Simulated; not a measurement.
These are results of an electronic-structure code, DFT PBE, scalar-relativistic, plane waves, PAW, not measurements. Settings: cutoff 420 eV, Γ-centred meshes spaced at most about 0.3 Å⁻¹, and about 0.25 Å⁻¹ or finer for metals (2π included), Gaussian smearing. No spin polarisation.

These are static total energies at zero pressure.

Problem. Which of these relaxed structures of Te4Pt3 is the lowest in energy?
A.

```
CELL_PARAMETERS angstrom
6.21815 0.00000 0.00000
-3.10908 5.38508 0.00000
0.00000 0.00000 5.21414
ATOMIC_POSITIONS crystal
Te 0.50000 0.00000 0.00000
Te 0.00000 0.50000 0.00000
Te 0.50000 0.50000 0.00000
Te 0.00000 0.00000 0.00000
Pt 0.50000 0.00000 0.50000
Pt 0.00000 0.50000 0.50000
Pt 0.50000 0.50000 0.50000
```

B.

```
CELL_PARAMETERS angstrom
-3.54776 3.54776 4.14032
3.54776 -3.54776 4.14032
3.54776 3.54776 -4.14032
ATOMIC_POSITIONS crystal
Te 0.77316 0.77316 0.54631
Te 0.22684 0.22684 0.45369
Te 0.77316 0.22684 0.00000
Te 0.22684 0.77316 0.00000
Pt 0.82426 0.82426 0.00000
Pt 0.17574 0.17574 0.00000
Pt 0.50000 0.50000 0.00000
```

Solution. B. The other, A, lies 289 meV/atom higher. Forms: B I4/mmm; A P6/mmm. Counting Te atoms around Pt (those within 1.25 times the shortest such distance or 1.15 times the sum of covalent radii): B has Pt 4; A has Pt 2. Both come from invented guesses. The lowest form computed isn't among them: it has space group R-3m (No. 166), 24.7 Å³/atom, is reached from a cell as deposited in COD and lies 0.55 eV/atom below the best shown. Even the lowest of the cells shown lies +0.18 eV/atom against the elements.

Spin–orbit coupling, which can matter for Pt and Te, is left out. Cells relaxed within their symmetry can be saddle points. Some structure types and database cells were kept out of the candidates from the start, so a known form may be missing.
